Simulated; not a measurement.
Theory: DFT PBE, scalar-relativistic, plane waves, PAW. Settings: cutoff 420 eV, Γ-centred meshes spaced at most about 0.3 Å⁻¹, and about 0.25 Å⁻¹ or finer for metals (2π included), Gaussian smearing. No spin polarisation.

These are static total energies at zero pressure.

Two relaxed structures of W3N4:

A.

```
W N
1.0
     4.21538    0.00000    0.00000
     0.00000    4.21538    0.00000
     0.00000    0.00000    4.21538
W N
3 4
Cartesian
  2.1077 2.1077 0.0000
  0.0000 2.1077 2.1077
  2.1077 0.0000 2.1077
  2.1077 2.1077 2.1077
  2.1077 0.0000 0.0000
  0.0000 2.1077 0.0000
  0.0000 0.0000 2.1077
```

B.

```
W N
1.0
     4.53175    0.00000    0.00000
     0.00000    4.53175    0.00000
     0.00000    0.00000    4.53175
W N
3 4
Direct
  0.00000 0.00000 0.50000
  0.00000 0.50000 0.00000
  0.50000 0.00000 0.00000
  0.25305 0.25305 0.25305
  0.25305 0.74695 0.74695
  0.74695 0.25305 0.74695
  0.74695 0.74695 0.25305
```

Question: Which is lower in energy, and by how much?

Answer: A is lower, by 127 meV/atom. A has space group Pm-3m (No. 221), 10.7 Å³/atom and no gap on its mesh; B has space group P-43m (No. 215), 13.3 Å³/atom and no gap. Counting N atoms around W (those within 1.25 times the shortest such distance or 1.15 times the sum of covalent radii), A has W 6 and B has W 4. The denser one is the lower, and pressure would at first widen the difference. In A, around W lie 6 N at 2.11 Å and 8 W at 2.98 Å; N on a site of symmetry m-3m is surrounded by 6 W at 2.11 Å; around N on a site of symmetry 4/mmm lie 4 W at 2.11 Å. In B, W has 4 N at 1.97 Å; around N lie 3 W at 1.97 Å. Origin: A, reached from a cell as deposited in COD; B, invented.

Spin–orbit coupling, which can matter for W, is left out. Cells relaxed within their symmetry can be saddle points.
